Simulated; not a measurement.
## TiSeS under changes of volume

One of the cells (21.715 Å³/atom); the others are scaled copies at fixed shape and fractional positions:

```
Se Ti S
1.0
     3.48827    0.00000    0.00000
    -1.74413    3.02093    0.00000
     0.00000    0.00000    6.18189
Se Ti S
1 1 1
Direct
  0.66667 0.33333 0.24321
  0.33333 0.66667 0.98598
  0.00000 0.00000 0.77081
```

The cell comes from a database or a generator and needn't be the stable form of this composition.

| Quantity | Value |
| --- | --- |
| Program | unnamed code |
| Functional | PBE |
| Potentials or basis | built-in PAW |
| Cutoff | 420 eV (not typed: the program's choice for these potentials) |
| k mesh | 9 × 9 × 5 |
| Occupations | fermi-dirac, width 0.05 eV |
| Spin | no spin polarisation |

```tsv
volume (Å³/atom)	energy over the lowest point (meV/atom)	pressure (GPa)	largest force (eV/Å)
20.412	28.63	6.7	0.984
20.846	13.62	4.5	0.722
21.280	?	?	?
21.715	0.00	0.7	0.252
22.149	0.35	-0.9	0.160
22.583	4.87	-2.4	0.313
23.017	13.15	-3.7	0.494
```

What does the run at 21.280 Å³/atom give?

Energy over the lowest point 4.26 meV/atom; pressure 2.5 GPa; largest force 0.479 eV/Å.

Worked out: A Birch-Murnaghan fit of order 3 (a polynomial in V^(-2/3)) to the other rows has its minimum at 21.90 Å³/atom with B0 = V·E''(V) = 82 GPa and B' = 4.1 at fixed shape and positions, which overstates the stiffness. It gives 4.26 meV/atom at 21.280 Å³/atom, against the run's 4.26, and -dE/dV = 2.5 GPa, against 2.5.

Energies are extrapolated to zero smearing.

Caveats: this functional lacks dispersion, which binds the layers, so the pressure and a relaxed spacing across them are unreliable.

Cost: 7 timed runs behind this (PBE single point; inputs of 3 atoms) took 3.5 to 5.3 s of wall time each (median 3.8 s), on one thread of Intel Xeon at 2.3 GHz. Launch command: `dft run input.yaml --threads 1 --pin off --max-ram 3584MiB --backend cpu --events-out ev --progress --plain --runs-dir out`. The hosts were shared, and the program was a development build.
